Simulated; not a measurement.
**ZrO2: ⁹¹Zr nuclear quadrupole resonance**

Cell: a Materials Project structure (computed, not necessarily an observed phase).

Space group Pbca (No. 61); a = 5.0981, b = 10.0931, c = 5.2714 Å.

| site | Wyckoff | site symmetry | x | y | z |
| --- | --- | --- | --- | --- | --- |
| Zr | 8c | 1 | 0.7531 | 0.3845 | 0.9659 |
| O9 | 8c | 1 | 0.6278 | 0.2899 | 0.6253 |
| O17 | 8c | 1 | 0.9975 | 0.4776 | 0.2612 |

One atom of each set is listed.

The numbers come from a DFT calculation (PBE, plane waves and PAW (field gradients read without the response of the frozen cores, which leaves them typically 4 to 6 % off), scalar-relativistic, 420 eV cutoff, Γ-centred 5×3×4 k-points, Fermi–Dirac smearing 0.02 eV).

⁹¹Zr: I = 5/2, Q = -176.0 mb (year-2017 value). Static lattice, zero field.

Q: The simulated lines lie at 3.24, 6.32 MHz. What are |C_Q|, η and |V_zz| at Zr?

A: For I = 5/2 and η = 0 the lines are 3|C_Q|/20 and twice that; η pulls their ratio below 2. Here |C_Q| = 21.1 MHz, η = 0.14 and |V_zz| = 4.97 × 10²¹ V/m². The calculation gives V_zz positive; the lines don't show the sign. The site has 7 O at 2.05–2.23 Å.

Without spin–orbit coupling (the program notes it for Zr) the gradients can shift by some per cent, and by up to a factor of two, as the program warns.

Run time: a run of the calculation behind this (24 atoms in its input) needed 74 s (wall time) on one thread of Arm Neoverse V1. Launch command: `dft run input.yaml --threads 1 --pin off --max-ram 2560MiB --backend cpu --events-out ev --progress --plain --runs-dir out`. The host was shared with other jobs. The program was a development build.
